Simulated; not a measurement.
# How the vibrations of CsIO3 change with volume

All numbers below come from DFT PBEsol, scalar-relativistic, plane waves, PAW. Cutoff 420 eV, 6×6×6 k-points (Γ-centred), fixed occupations. No spin polarisation. Phonons by linear response, acoustic sum rule imposed.

Equilibrium structure at this level:
```yaml
crystal:
  lattice:
    - [3.25940, 1.88181, 2.67126]
    - [-3.25940, 1.88181, 2.67126]
    - [0.00000, -3.76363, 2.67126]
  atoms:
    - { symbol: Cs, position: [0.30567, 0.30567, 0.30567] }
    - { symbol: I, position: [0.78777, 0.78777, 0.78777] }
    - { symbol: O, position: [0.82453, 0.39470, 0.82453] }
    - { symbol: O, position: [0.82453, 0.82453, 0.39470] }
    - { symbol: O, position: [0.39470, 0.82453, 0.82453] }
```

Spin–orbit coupling is left out, which matters for heavy elements.

Cells at 0.98 and 1.02 times the equilibrium volume were relaxed in shape and atoms as far as symmetry leaves them free; γ = −d ln ν / d ln V, modes matched by rank.

**Question.** Give the optical frequencies at Γ without the LO field (cm⁻¹) at the three volumes and the mode Grüneisen parameters.

**Answer.**
```tsv
0.98 V	V	1.02 V	γ	degeneracy
83	79	74	2.91	1
84	80	76	2.46	2
138	133	128	2.00	1
165	160	155	1.58	2
285	284	283	0.16	2
321	321	320	0.11	1
691	696	700	-0.32	2
723	726	729	-0.22	1
```

**Question.** What pressures hold the two strained cells, and what bulk modulus follows?

**Answer.** 0.49 GPa at 0.98 V and -0.42 GPa at 1.02 V, so B = −dP/d ln V ≈ 23 GPa.

**Question.** How does the gap respond?

**Answer.** It is 2.68, 2.77 and 2.84 eV at 0.98, 1 and 1.02 V: dE_g/d ln V = 4.0 eV.

**Question.** And the dielectric constants (a third of the trace)?

**Answer.** ε∞: 3.80, 3.70, 3.60; ε0: 7.3, 7.3, 7.4, in order of rising volume.

Wall time of the runs, where recorded: PBEsol cell relaxation (5 atoms), 28 s; PBEsol fixed-volume relaxation (2 runs, 5 atoms), 26 to 39 s each; PBEsol phonon run (3 runs), 3.1 to 3.4 min each. They ran on 2 threads (processor not recorded). Each time covers all that its run computed. The program was a development build.
